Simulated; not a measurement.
# TiSi (Amm2): further runs

Aim: see how the results for TiSi move with the level of theory and the settings. Levels: PBEsol+D3(BJ), PBEsol+D4, RPBE+D3(BJ). Tasks: relaxation of cell and atoms.

Everything below comes from runs of the program. Logs are shortened: lines on timing, memory, paths and dates and some standing lists are left out, and cuts for length are marked.

## 1. The crystal as given

It takes space group Amm2 (No. 38, orthorhombic). The conventional cell has a = 3.799 Å, b = 3.613 Å, c = 4.279 Å, α = 90.00°, β = 90.00°, γ = 90.00°. Around Ti (site symmetry mm2) lie 8 Si at 2.62 to 2.90 Å and 4 Ti at 2.80 Å. Around Si (site symmetry mm2) lie 8 Ti at 2.62 to 2.90 Å and 4 Si at 2.80 Å.

The cell comes from a database or a generator and needn't be the stable form of this composition.

## 2. Relaxation of cell and atoms, PBEsol+D3(BJ)

input.yaml reads:

```yaml
crystal:
  lattice:
    - [3.798949, 0.0, 0.0]
    - [0.0, 1.806697, 2.139481]
    - [0.0, -1.806697, 2.139481]
  atoms:
    - { symbol: Ti, position: [0.0, 0.044836, 0.044836] }
    - { symbol: Si, position: [0.5, 0.556664, 0.556664] }
hamiltonian:
  xc: pbesol
  pseudopotentials: { kind: paw }
  dispersion: d3bj
kpoints:
  mp_grid: { grid: [7, 10, 10] }
scf:
  occupations: { method: fermi_dirac, width: 0.05 }
output:
  forces: true
  stress: true
  eigenvalues: true
  write_density: true
  write_potential: true
  elf: true
  volumetric_format: npy
relax:
  f_tol: 0.01
  max_steps: 40
  cell: { stress_tol: 0.05 }
```

Potentials or basis: built-in PAW.

The run is started by

```sh
dft run input.yaml --threads 2 --pin off --max-ram 5632MiB --backend cpu --events-out ev --progress --plain --runs-dir out
```

The log of the run:

```text
Warning: RAYON_NUM_THREADS=2 ignored (pool sized by the plan → 2); use --threads N
Engine: dft, aarch64-unknown-linux-gnu
Pseudopotentials: kind: paw
Pseudopotential: Ti, paw, valence charge 12, recommended cutoff 420 eV (normal), Ti.paw
Pseudopotential: Si, paw, valence charge 4, recommended cutoff 420 eV (normal), Si.paw
Functional definition: PBEsol
  exchange = pbesol_x
  correlation = pbesol_c
Crystal: 2 atoms, lattice volume = 29.369 Å³
Basis set: ecut = 420 eV, 573 PW (Γ), exchange–correlation on 54×40×40 points (8 copies of the dense FFT grid, shifted against one another)
Bands: 12, of which v1, the nominal top of the filled ones, is band 8 counted from 1 (7 counted from 0)
Symmetry: 4 space group operations
Space group: Amm2 (ITA 38), of the structure as read, at distance tolerance 3.1e-5 Å
k-points: 124 of 700 (time reversal used)
Non-local potential: Ti, projectors of the file, l = 0: 3, l = 1: 2, l = 2: 3, l = 3: 1
Non-local potential: Si, projectors of the file, l = 0: 2, l = 1: 2, l = 2: 2
PAW form: soft (Blöchl's): semilocal exchange-correlation on the pseudo side does not see the compensation charge
PAW frozen core: Ti, regenerated for the run's functional, and the local potential with it (the file was generated under x = pbe(κ = 0.804, μ = 0.2195149727645171), c = pbe(β = 0.06672455060314922))
PAW frozen core: Si, regenerated for the run's functional, and the local potential with it (the file was generated under x = pbe(κ = 0.804, μ = 0.2195149727645171), c = pbe(β = 0.06672455060314922))
PAW one-centre angular grid: Ti, 590 points (default); XC on 64 Gauss nodes
PAW one-centre angular grid: Si, 110 points (default); XC on 64 Gauss nodes
Initial density: superposition of atomic densities (neutral atoms: chi_scale 0, normalization atom), corrected by the library's trained network
Initial wavefunctions: pseudopotential atomic-orbital guess
Functional: x = pbesol(κ = 0.804, μ = 0.12345679012345678), c = pbesol(β = 0.046)
SCF iter   1: F=—  HF=-3097.678294 eV  |F-HF|=—  |Δ(HF+E_count)|=         —  Δρ=7.01e-3  dr2=1.10e-2  ethr=1.77e-3  ⟨swp⟩=5.0  Hψ=8054  notcnv=0
preconditioner: auto → none  [metal: Δε(μ)=0.098 eV  Ē_g=6.191 eV  σ=0.050 eV  W_gap=0.38  n_scr=6 (ndim 8)  ℏωp=19.4 eV  f_vac=0.000  D(μ)=1.00/eV (n_scr^D=6)  sad-step TF]
SCF iter   2: F=—  HF=-3097.675614 eV  |F-HF|=—  |Δ(HF+E_count)|=   2.68e-3  Δρ=3.40e-3  dr2=2.68e-3  ethr=6.85e-5  ⟨swp⟩=2.0  Hψ=2930  notcnv=0
SCF iter   3: F=—  HF=-3097.674989 eV  |F-HF|=—  |Δ(HF+E_count)|=   6.26e-4  Δρ=2.44e-4  dr2=1.34e-5  ethr=1.67e-5  ⟨swp⟩=2.9  Hψ=2882  notcnv=0
SCF iter   4: F=—  HF=-3097.674942 eV  |F-HF|=—  |Δ(HF+E_count)|=   4.65e-5  Δρ=6.51e-5  dr2=2.44e-6  ethr=8.38e-8  ⟨swp⟩=2.0  Hψ=2029  notcnv=0
iter 5 did not close the SCF: its close was put off for the readings that it lacked (scf_convergence_deferred on its scf_iter line)
SCF iter   5: F=-3097.674941 eV  HF=-3097.674941 eV  |F-HF|=1.66e-8  |Δ(HF+E_count)|=   7.89e-7  Δρ=1.29e-5  dr2=1.92e-8  ethr=1.53e-8  ⟨swp⟩=2.0  Hψ=1963  notcnv=0
SCF iter   6: F=-3097.674941 eV  HF=-3097.674941 eV  |F-HF|=2.18e-9  |Δ(HF+E_count)|=   1.92e-8  Δρ=3.05e-6  dr2=2.65e-9  ethr=1.20e-10  ⟨swp⟩=4.5  Hψ=7149  notcnv=0
the search or the solves at the SCF's close seem to have found levels that the self-consistency loop had missed (the run counts 1). By its estimate they hold under 1e-12 electrons; where the run keeps them, the occupations were computed again with them
SCF 1 converged in 6 iterations: F = -3097.674941 eV  dr2 = 2.65e-9
relax step   1: F+E_penalty+E_count = -3097.67494134 eV  Δ(F+E_penalty+E_count) = +0.000e0 eV  max|allowed force component| = 4.220e-2 eV/Å  Δτ_max = 0.0000 Å  P = -10.292 GPa  Ω = 29.369 Å³  (6 SCF iters, dr2 threshold 1.00e-7 eV, accepted)
Crystal: 2 atoms, lattice volume = 26.688 Å³
Basis set: ecut = 420 eV, 535 PW (Γ), exchange–correlation on 54×40×40 points (8 copies of the dense FFT grid, shifted against one another)
Initial density: handed on by an earlier stage of this run
Initial wavefunctions: those handed on with the density
iter 1 solved again at ethr=1.25e-4 eV; its pass at ethr=3.10e-3 eV (dr2=1.99e-2 eV) is discarded
SCF iter   1: F=—  HF=-3097.760527 eV  |F-HF|=—  |Δ(HF+E_count)|=         —  Δρ=6.30e-3  dr2=1.99e-2  ethr=1.25e-4  ⟨swp⟩=1.0  Hψ=10514  notcnv=0
preconditioner: auto → none  [metal: Δε(μ)=0.011 eV  Ē_g=6.646 eV  σ=0.050 eV  W_gap=0.05  n_scr=6 (ndim 8)  ℏωp=20.3 eV  f_vac=0.000  D(μ)=1.00/eV (n_scr^D=6)]
SCF iter   2: F=—  HF=-3097.755814 eV  |F-HF|=—  |Δ(HF+E_count)|=   4.71e-3  Δρ=1.99e-3  dr2=7.17e-4  ethr=1.24e-4  ⟨swp⟩=2.3  Hψ=2408  notcnv=0
SCF iter   3: F=—  HF=-3097.755835 eV  |F-HF|=—  |Δ(HF+E_count)|=   2.01e-5  Δρ=5.86e-4  dr2=3.73e-5  ethr=4.48e-6  ⟨swp⟩=2.2  Hψ=1936  notcnv=0
SCF iter   4: F=—  HF=-3097.755849 eV  |F-HF|=—  |Δ(HF+E_count)|=   1.44e-5  Δρ=6.42e-5  dr2=5.78e-7  ethr=2.33e-7  ⟨swp⟩=2.0  Hψ=1986  notcnv=0
iter 5 did not close the SCF: its close was put off for the readings that it lacked (scf_convergence_deferred on its scf_iter line)
SCF iter   5: F=-3097.755849 eV  HF=-3097.755849 eV  |F-HF|=5.88e-9  |Δ(HF+E_count)|=   6.01e-7  Δρ=8.50e-6  dr2=8.21e-9  ethr=3.61e-9  ⟨swp⟩=2.8  Hψ=2403  notcnv=0
[... 51 lines left out ...]
iter 4 did not close the SCF: its close was put off for the readings that it lacked (scf_convergence_deferred on its scf_iter line)
SCF iter   4: F=-3097.762516 eV  HF=-3097.762516 eV  |F-HF|=4.58e-10  |Δ(HF+E_count)|=   1.37e-8  Δρ=4.70e-6  dr2=1.67e-9  ethr=3.96e-10  ⟨swp⟩=2.0  Hψ=2227  notcnv=0
iter 5 did not close the SCF: its close was put off for the readings that it lacked (scf_convergence_deferred on its scf_iter line)
SCF iter   5: F=-3097.762516 eV  HF=-3097.762516 eV  |F-HF|=5.46e-12  |Δ(HF+E_count)|=  6.45e-10  Δρ=5.50e-7  dr2=2.39e-11  ethr=1.04e-11  ⟨swp⟩=2.8  Hψ=2469  notcnv=0
SCF iter   6: F=-3097.762516 eV  HF=-3097.762516 eV  |F-HF|=4.55e-13  |Δ(HF+E_count)|=  9.09e-12  Δρ=9.59e-8  dr2=1.14e-12  ethr=1.00e-12  ⟨swp⟩=4.0  Hψ=6301  notcnv=0
SCF 6 converged in 6 iterations: F = -3097.762516 eV  dr2 = 1.14e-12
relax step   6: F+E_penalty+E_count = -3097.76251562 eV  Δ(F+E_penalty+E_count) = -3.209e-5 eV  max|allowed force component| = 1.821e-4 eV/Å  Δτ_max = 0.0017 Å  P = +0.000 GPa  Ω = 26.999 Å³  energy of the carried Pulay correction = +3.896e-4 eV  (6 SCF iters, dr2 threshold 1.01e-7 eV, accepted)
Basis set: ecut = 420 eV, 531 PW (Γ), exchange–correlation on 54×36×36 points (8 copies of the dense FFT grid, shifted against one another)
Initial wavefunctions: pseudopotential atomic-orbital guess (no wavefunctions were taken with the density)
iter 1 solved again at ethr=6.79e-8 eV; its pass at ethr=3.10e-3 eV (dr2=1.09e-5 eV) is discarded
SCF iter   1: F=—  HF=-3097.762179 eV  |F-HF|=—  |Δ(HF+E_count)|=         —  Δρ=7.17e-5  dr2=1.68e-7  ethr=6.79e-8  ⟨swp⟩=2.8  Hψ=11832  notcnv=0
preconditioner: auto → none  [metal: Δε(μ)=0.023 eV  Ē_g=6.617 eV  σ=0.050 eV  W_gap=0.11  n_scr=6 (ndim 8)  ℏωp=20.2 eV  f_vac=0.000  D(μ)=0.94/eV (n_scr^D=6)]
SCF iter   2: F=—  HF=-3097.762197 eV  |F-HF|=—  |Δ(HF+E_count)|=   1.73e-5  Δρ=3.49e-5  dr2=3.65e-8  ethr=1.05e-9  ⟨swp⟩=2.7  Hψ=2466  notcnv=0
SCF iter   3: F=—  HF=-3097.762197 eV  |F-HF|=—  |Δ(HF+E_count)|=   4.98e-8  Δρ=4.06e-6  dr2=1.33e-9  ethr=2.28e-10  ⟨swp⟩=2.4  Hψ=2456  notcnv=0
SCF iter   4: F=—  HF=-3097.762197 eV  |F-HF|=—  |Δ(HF+E_count)|=  6.49e-10  Δρ=6.56e-7  dr2=4.38e-11  ethr=8.31e-12  ⟨swp⟩=2.5  Hψ=2112  notcnv=0
iter 5 did not close the SCF: its close was put off for the readings that it lacked (scf_convergence_deferred on its scf_iter line)
SCF iter   5: F=-3097.762197 eV  HF=-3097.762197 eV  |F-HF|=2.27e-12  |Δ(HF+E_count)|=  1.82e-11  Δρ=1.29e-7  dr2=3.99e-12  ethr=1.00e-12  ⟨swp⟩=1.1  Hψ=1511  notcnv=0
SCF iter   6: F=-3097.762197 eV  HF=-3097.762197 eV  |F-HF|=0.00e0  |Δ(HF+E_count)|=  4.55e-13  Δρ=1.63e-8  dr2=8.87e-14  ethr=1.00e-12  ⟨swp⟩=3.8  Hψ=5497  notcnv=0
SCF 7 converged in 6 iterations: F = -3097.762197 eV  dr2 = 8.87e-14
relax step   7: F+E_penalty+E_count = -3097.76219674 eV  Δ(F+E_penalty+E_count) = +3.189e-4 eV  max|allowed force component| = 1.824e-4 eV/Å  Δτ_max = 0.0000 Å  P = -0.004 GPa  Ω = 26.999 Å³  stress off target by 7.24e-3 GPa  SCF on the basis re-selected at this cell (its energy is not comparable with the rows above)  (6 SCF iters)
basis re-selected at this cell: Δ(F+E_penalty+E_count) = +3.189e-4 eV, ΔP = -0.005 GPa vs the last step (what re-selecting the basis moved, of the pressure what is left beyond the Pulay correction that the steps carried, after the strain that the cell walked since its last selection, with what the two solves' SCF thresholds leave and, on support functions, any second-order correction that the steps lacked; it is no measure of the basis error at this ecutwfc). The dense FFT grid was sized anew with the basis: this SCF ran on 27×18×18 points, the steps before it on 27×20×20, so part of this shift can come from that change (see relax.cell in the input reference). This SCF's stress stands 7.24e-3 GPa from its target on what of the cell is left free (relax.cell.stress_tol is 5.00e-2 GPa) and its largest allowed force component is 1.82e-4 eV/Å (relax.f_tol is 1.00e-2 eV/Å): within both
SCF converged after 6 iterations
Free energy (F): -3097.762197 eV
Harris-Foulkes:  -3097.762197 eV  (|F-HF|=0.00e0)
Internal energy: -3097.754372 eV  (E = F + TS)
E sigma→0 (E₀):  -3097.758284 eV
Entropy (-TS):   -0.007825 eV (-3.912 meV/atom)
Fermi energy:    14.597514 eV
--- Per-component energies (eV) ---
  E_band       = -108.047792
  E_kinetic    = 320.682320
  E_local      = -922.530147  (includes V_loc(G=0)·N_el)
  E_nonlocal   = 35.561030
  E_hartree    = 402.920756
  E_xc         = -155.027432
  E_vxc        = -173.167765  (∫ρ·V_xc dr)
  E_paw        = -1522.323943  (= ΣΔE_a)
  E_vpaw       = -174.434855  (= ΣTr[D̂ρ^β])
  E_aug_tail   = 0.000109  (compensation charges beyond the density's cutoff)
  E_ewald      = -1256.062210
  E_disp       = -1.145799  (pairwise vdW)
  E_core_change = 0.170945  (= ΣΔE_core)
  E_smearing   = -0.007825  (= −TS)
  E_closure    = 0.000000  (closes the sum)
  Σ components = -3097.762197   (vs F -3097.762197, Δ=0.00e0)
--- Forces (eV/Å), atoms counted from 1 ---
  atom   1  Ti     0.00000000     0.00000000     0.00018240
  atom   2  Si    -0.00000000    -0.00000000    -0.00018243
  max |Σ_I F_I| component: 3.15e-8 eV/Å
--- Stress (GPa, compression-positive) ---
       -0.006743      -0.000000      -0.000000
       -0.000000      -0.007236      -0.000000
       -0.000000      -0.000000       0.000939
  P = ⅓ Tr σ = -0.0043 GPa (-0.043 kbar)
--- Band table (eV; the first three rows and the last of 124) ---
  k-point 0: bands = ["-41.6947", "-18.2421", "-17.7113", "-17.5830", "2.3036", "11.8615", "12.6354", "13.2400", "16.5139", "17.1391", "17.9916", "20.4970"]
  k-point 1: bands = ["-41.6844", "-18.2319", "-17.7580", "-17.6091", "2.5208", "12.0414", "12.4957", "13.2607", "16.6772", "17.1772", "17.7173", "19.1137"]
  k-point 2: bands = ["-41.6573", "-18.2054", "-17.9370", "-17.6172", "3.1600", "12.1504", "12.3852", "13.0391", "16.9787", "17.1965", "17.4243", "17.4502"]
  k-point 123: bands = ["-41.4835", "-18.3416", "-18.2565", "-18.0735", "9.5041", "10.2318", "10.9161", "12.2330", "16.1527", "17.1687", "17.8497", "18.8668"]
--- Relaxed structure (6 steps of the walk, 6 accepted, 1 SCFs on fresh bases) ---
  F+E_penalty+E_count = -3097.76219674 eV   max|allowed force component| = 1.824e-4 eV/Å   (the final SCF, on the basis selected at the relaxed cell)
  cell:  # Å, volume = 26.9986 Å³
    - [3.7684379770011676, 3.6237830671394645e-18, 1.3726611889099154e-17]
    - [9.453905100372086e-18, 1.77565113123642, 2.0174035636156846]
    - [6.0071212682902865e-18, -1.77565113123642, 2.0174035636156846]
  atoms:
    - { symbol: Ti, position: [-3.690050589613517e-19, 0.0507376998697236, 0.0507376998697236] }
    - { symbol: Si, position: [0.49999999999999994, 0.5507623001302764, 0.5507623001302764] }
```

It took 20 s on 2 threads of Arm Neoverse V2, shared host; peak memory 0.37 GiB.

What came out:

- Free energy: -3097.7622 eV
- Relaxed volume: 13.50 Å³/atom
- Relaxed cell: a = 3.768 Å, b = 2.688 Å, c = 2.688 Å, α = 82.71°, β = 90.00°, γ = 90.00°
- Space group after relaxing (to 0.05 Å): Cmmm (No. 65)
- Energy gained by relaxing: 43.6 meV/atom
- Ionic steps: 7
- Pressure after relaxing: 0.0 GPa
- Band gap on the k mesh: none (metal or under the smearing width)

Step by step:
| step | energy change (eV) | largest force (eV/Å) | volume (Å³) |
| --- | --- | --- | --- |
| 1 | 0.0000 | 0.0422 | 29.37 |
| 2 | -0.0809 | 0.0480 | 26.69 |
| 3 | -0.0865 | 0.0331 | 27.01 |
| 4 | -0.0874 | 0.0198 | 27.01 |
| 5 | -0.0875 | 0.0062 | 26.98 |
| 6 | -0.0876 | 0.0002 | 27.00 |
| 7 | -0.0873 | 0.0002 | 27.00 |

Final structure:
```
Ti Si
1.0
     3.76844    0.00000    0.00000
     0.00000    1.77565    2.01740
     0.00000   -1.77565    2.01740
Ti Si
1 1
Direct
  0.00000 0.05074 0.05074
  0.50000 0.55076 0.55076
```

Caveat: the plane-wave basis is chosen anew once the cell has moved, so the energies of steps on either side of that aren't comparable; pairwise dispersion overbinds metals, which lowers pressure and volume; the PAW data sets come from PBE, with cores solved anew for the run's functional, which leaves a small shift of forces and pressure.

## 3. Relaxation of cell and atoms, PBEsol+D4

Changes to input.yaml since step 2:

```diff
@@ -11,3 +11,3 @@
   pseudopotentials: { kind: paw }
-  dispersion: d3bj
+  dispersion: d4
 kpoints:
@@ -20,6 +20,2 @@
   eigenvalues: true
-  write_density: true
-  write_potential: true
-  elf: true
-  volumetric_format: npy
 relax:
```

Potentials or basis: built-in PAW.

The run is started by

```sh
dft run input.yaml --threads 2 --pin off --max-ram 5632MiB --backend cpu --events-out ev --progress --plain --runs-dir out
```

Wall time 20 s (2 threads of Arm Neoverse V2, shared host); peak memory 0.37 GiB.

The run converged. Its results:

| Item | Value |
| --- | --- |
| Free energy | -3097.0598 eV |
| Relaxed volume | 13.89 Å³/atom |
| Relaxed cell | a = 3.788 Å, b = 2.721 Å, c = 2.721 Å, α = 82.20°, β = 90.00°, γ = 90.00° |
| Space group after relaxing (to 0.05 Å) | Cmmm (No. 65) |
| Energy gained by relaxing | 18.7 meV/atom |
| Ionic steps | 7 |
| Pressure after relaxing | 0.0 GPa |
| Band gap on the k mesh | none (metal or under the smearing width) |

Step by step:
```tsv
step	energy change (eV)	largest force (eV/Å)	volume (Å³)
1	0.0000	0.0420	29.37
2	-0.0340	0.0419	27.57
3	-0.0368	0.0308	27.81
4	-0.0375	0.0127	27.82
5	-0.0377	0.0027	27.77
6	-0.0377	0.0002	27.79
7	-0.0375	0.0002	27.79
```

Final structure:
```
CELL_PARAMETERS angstrom
3.78816 0.00000 0.00000
0.00000 1.78869 2.05036
0.00000 -1.78869 2.05036
ATOMIC_POSITIONS crystal
Ti 0.00000 0.05073 0.05073
Si 0.50000 0.55077 0.55077
```

Levels at points of the mesh, in eV from the Fermi level:
| k point | band 4 | band 5 | band 6 | band 7 | band 8 | band 9 | band 10 | band 11 | band 12 |
| --- | --- | --- | --- | --- | --- | --- | --- | --- | --- |
| (0.00, 0.00, 0.00) | -32.26 | -12.08 | -2.62 | -1.87 | -1.26 | 1.84 | 2.48 | 3.24 | 5.67 |
| (0.00, 0.00, -0.50) | -32.27 | -7.68 | -6.60 | -3.11 | -0.86 | 1.75 | 2.56 | 4.60 | 4.80 |
| (0.00, -0.50, -0.50) | -32.69 | -5.80 | -3.75 | -1.64 | -1.37 | -1.01 | -0.44 | 3.06 | 3.29 |

Caveat: the plane-wave basis is chosen anew once the cell has moved, so the energies of steps on either side of that aren't comparable; pairwise dispersion overbinds metals, which lowers pressure and volume; the PAW data sets come from PBE, with cores solved anew for the run's functional, which leaves a small shift of forces and pressure.

## 4. Relaxation of cell and atoms, RPBE+D3(BJ)

Changes to input.yaml since step 3:

```diff
@@ -9,5 +9,5 @@
 hamiltonian:
-  xc: pbesol
+  xc: rpbe
   pseudopotentials: { kind: paw }
-  dispersion: d4
+  dispersion: d3bj
 kpoints:
```

The run is started by

```sh
dft run input.yaml --threads 2 --pin off --max-ram 5632MiB --backend cpu --events-out ev --progress --plain --runs-dir out
```

Wall time 24 s (2 threads of Arm Neoverse V2, shared host); peak memory 0.37 GiB.

The run converged. Its results:

```
Free energy                            : -3150.6448 eV
Relaxed volume                         : 11.65 Å³/atom
Relaxed cell                           : a = 3.632 Å, b = 2.539 Å, c = 2.539 Å, α = 84.44°, β = 90.00°, γ = 90.00°
Space group after relaxing (to 0.05 Å) : Cmmm (No. 65)
Energy gained by relaxing              : 388.4 meV/atom
Ionic steps                            : 9
Pressure after relaxing                : 0.0 GPa
Band gap on the k mesh                 : none (metal or under the smearing width)
```

Step by step:
| step | energy change (eV) | largest force (eV/Å) | volume (Å³) |
| --- | --- | --- | --- |
| 1 | 0.0000 | 0.0790 | 29.37 |
| 2 | -0.5905 | 0.0978 | 25.86 |
| 3 | -0.7687 | 0.0462 | 23.47 |
| 4 | -0.7779 | 0.0124 | 23.39 |
| 5 | -0.7788 | 0.0024 | 23.27 |
| 6 | -0.7790 | 0.0007 | 23.30 |
| 7 | -0.7769 | 0.0007 | 23.30 |
| 8 | -0.7769 | 0.0002 | 23.30 |
| 9 | -0.7769 | 0.0002 | 23.30 |

Final structure:
```
Ti Si
1.0
     3.63188    0.00000    0.00000
     0.00000    1.70624    1.88038
     0.00000   -1.70624    1.88038
Ti Si
1 1
Direct
  0.00000 0.05075 0.05075
  0.50000 0.55075 0.55075
```

Levels at points of the mesh, in eV from the Fermi level:
| k point | band 5 | band 6 | band 7 | band 8 | band 9 | band 10 | band 11 | band 12 |
| --- | --- | --- | --- | --- | --- | --- | --- | --- |
| (0.00, 0.00, 0.00) | -13.34 | -3.25 | -2.15 | -1.83 | 2.31 | 2.91 | 4.22 | 7.18 |
| (0.00, 0.00, -0.50) | -7.96 | -7.61 | -3.94 | -1.01 | 1.99 | 3.22 | 5.10 | 5.36 |
| (0.00, -0.50, -0.50) | -6.25 | -3.90 | -2.09 | -1.81 | -1.53 | -0.95 | 3.84 | 4.29 |

Caveat: the volume moved by over 15 %; the plane-wave basis is chosen anew once the cell has moved, so the energies of steps on either side of that aren't comparable; pairwise dispersion overbinds metals, which lowers pressure and volume; the PAW data sets come from PBE, with cores solved anew for the run's functional, which leaves a small shift of forces and pressure.

## 5. Overview

```tsv
level	gap on the mesh (eV)	pressure (GPa)	relaxed volume (Å³/atom)
PBEsol+D3(BJ)	none	0.0	13.50
PBEsol+D4	none	0.0	13.89
RPBE+D3(BJ)	none	0.0	11.65
```

Alike in all rows: task relaxation of cell and atoms; potentials or basis built-in PAW; no spin polarisation; cell relaxed; k mesh 7 × 10 × 10; cutoff (eV) 420; smearing fermi-dirac 0.05 eV.

Caveats: the plane-wave basis is chosen anew once the cell has moved, so the energies of steps on either side of that aren't comparable; pairwise dispersion overbinds metals, which lowers pressure and volume; the PAW data sets come from PBE, with cores solved anew for the run's functional, which leaves a small shift of forces and pressure; the volume moved by over 15 % (some runs).

Absolute energies hang on the potentials; compare differences alone.
